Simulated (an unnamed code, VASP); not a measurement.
**Two plane-wave programs on CsI**

File INCAR:

```
  PREC = Accurate
  ENCUT = 520
  EDIFF = 1E-7
  ISMEAR = 0
  SIGMA = 0.05
  LREAL = False
  LASPH = True
  NELM = 100
  ALGO = Fast
  ISIF = 2
  LWAVE = False
  LCHARG = True
  GGA = CA
  LELF = True
  LVHAR = True
  NBANDS = 24
```

The input KPOINTS:

```
regular mesh
0
Gamma
  4 4 4
```

The input POSCAR:

```
CsI
1.0
    5.3596572933      0.0000000000      0.0000000000
    0.0000000000      7.5980617398      0.0000000000
    0.0000000000      0.0000000000      5.3266275808
Cs I
2 2
Direct
    0.0000000000      0.0000000000      0.2418158700
    0.5000000000      0.5000000000      0.7581841300
    0.0000000000      0.5000000000      0.2623462500
    0.5000000000      0.0000000000      0.7376537500
```

Input for the unnamed code:

```yaml
crystal:
  lattice:
    - [5.3596572933, 0.0, 0.0]
    - [0.0, 7.5980617398, 0.0]
    - [0.0, 0.0, 5.3266275808]
  atoms:
    - { symbol: Cs, position: [0.0, 0.0, 0.24181587] }
    - { symbol: Cs, position: [0.5, 0.5, 0.75818413] }
    - { symbol: I, position: [0.0, 0.5, 0.26234625] }
    - { symbol: I, position: [0.5, 0.0, 0.73765375] }
basis:
  ecutwfc: 420
kpoints:
  mp_grid: { grid: [4, 4, 4] }
hamiltonian:
  xc: lda
scf:
  occupations: { method: gaussian, width: 0.05 }
output:
  forces: true
  stress: true
  eigenvalues: true
```

Change from the starting cell: strain -0.030 along x and y, -0.030 along z, atoms carried along.

Alike in both runs: task single point; functional LDA; k mesh 4 × 4 × 4; occupations gaussian, width 0.05 eV; no spin polarisation.

|  | VASP | unnamed code |
| --- | --- | --- |
| version | VASP 6.6.1 | unnamed code |
| potentials or method | VASP PAW LDA potentials, release 64 (Cs_sv, I) | scalar-relativistic, plane waves, PAW |
| plane-wave cutoff (eV) | 520 | 420 |
| valence electrons in the cell | 32 | 52 |

The unnamed code gave:

| Item | Value |
| --- | --- |
| gap on the k mesh at the Fermi level (eV) | 3.72 |
| least direct gap on the mesh (eV) | 3.72 |
| pressure (GPa) | -0.5 |
| largest component of the traceless stress (GPa) | 0.10 |
| rms of the force components (eV/Å) | 0.013 |

Question: Estimate VASP's values.

Answer: gap on the k mesh at the Fermi level (eV): 3.73; least direct gap on the mesh (eV): 3.73; pressure (GPa): -0.5; largest component of the traceless stress (GPa): 0.10; rms of the force components (eV/Å): 0.013.

Atom by atom the forces differ by 0.000 eV/Å (rms over components). The two sets of potentials don't hold the same shells in valence.

Caveats: spin-orbit coupling is left out, which moves the levels of the heavy elements. A k mesh can miss the band edges.

Cost of the runs:

- unnamed code: 5.3 s of wall time on 1 thread (processor not recorded), started by `dft run input.yaml --threads 1 --pin off --max-ram 1228MiB --backend cpu --events-out ev --progress --plain --runs-dir out`.

Each run was timed once on a shared host, so it is rough. A run may also have computed things that aren't shown. The unnamed code was a development build.
